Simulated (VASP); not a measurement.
Write the native input for VASP 6.6.1 that does the following.

| Quantity | Value |
| --- | --- |
| Task | single point |
| Functional | PBE |
| Potentials or basis | VASP PAW PBE potentials, release 64 (Rb_sv, H) |
| Cutoff | 520 eV |
| k mesh | 4 × 4 × 4 |
| Occupations | gaussian, width 0.05 eV |
| Spin | no spin polarisation |
| Dipole correction | no |
| Further INCAR settings | LREAL = Auto; ALGO = Fast; EDIFF = 1e-07; NBANDS = 52 |

The structure of Rb8H7 (a cell with a defect) lies in POSCAR:

```
Rb8H7
1.0
    0.0000000000      6.0443758296      6.0443758296
    6.0443758296      0.0000000000      6.0443758296
    6.0443758296      6.0443758296      0.0000000000
Rb H
8 7
Direct
   -0.0070926701      0.5070926701      0.5070926701
   -0.0070926701      0.5070926701     -0.0070926701
   -0.0070926701     -0.0070926701      0.5070926701
    0.0000000000      0.0000000000      0.0000000000
    0.5000000000      0.5000000000      0.5000000000
    0.5070926701      0.5070926701     -0.0070926701
    0.5070926701     -0.0070926701      0.5070926701
    0.5070926701     -0.0070926701     -0.0070926701
    0.2500000000      0.2500000000      0.7500000000
    0.2500000000      0.7500000000      0.2500000000
    0.2500000000      0.7500000000      0.7500000000
    0.7500000000      0.2500000000      0.2500000000
    0.7500000000      0.2500000000      0.7500000000
    0.7500000000      0.7500000000      0.2500000000
    0.7500000000      0.7500000000      0.7500000000
```

The cell isn't the ideal one: H vacancy, atoms relaxed.

These files were run (other wordings do the same):

INCAR

```
PREC = Accurate
ENCUT = 520
EDIFF = 1E-7
ISMEAR = 0
SIGMA = 0.05
LREAL = Auto
LASPH = T
NELM = 100
ALGO = Fast
ISIF = 2
LWAVE = F
LCHARG = F
GGA = PE
NBANDS = 52
```

KPOINTS

```
Automatic mesh
0
Gamma
  4 4 4
```

Potentials or basis: VASP PAW PBE potentials, release 64 (Rb_sv, H).

Run with:

```console
$ cat potpaw_PBE.64/Rb_sv/POTCAR potpaw_PBE.64/H/POTCAR > POTCAR
$ mpirun -np 1 vasp_std > vasp.out
```

It gave:

- Pressure: 0.5 GPa
- Largest force: 0.012 eV/Å
- Band gap on the k mesh: none (metal or under the smearing width)

It took 9.5 min on 1 thread of Intel(R) Xeon(R) Platinum 8488C (Sapphire Rapids), with other jobs on the host, peak memory 0.61 GiB.
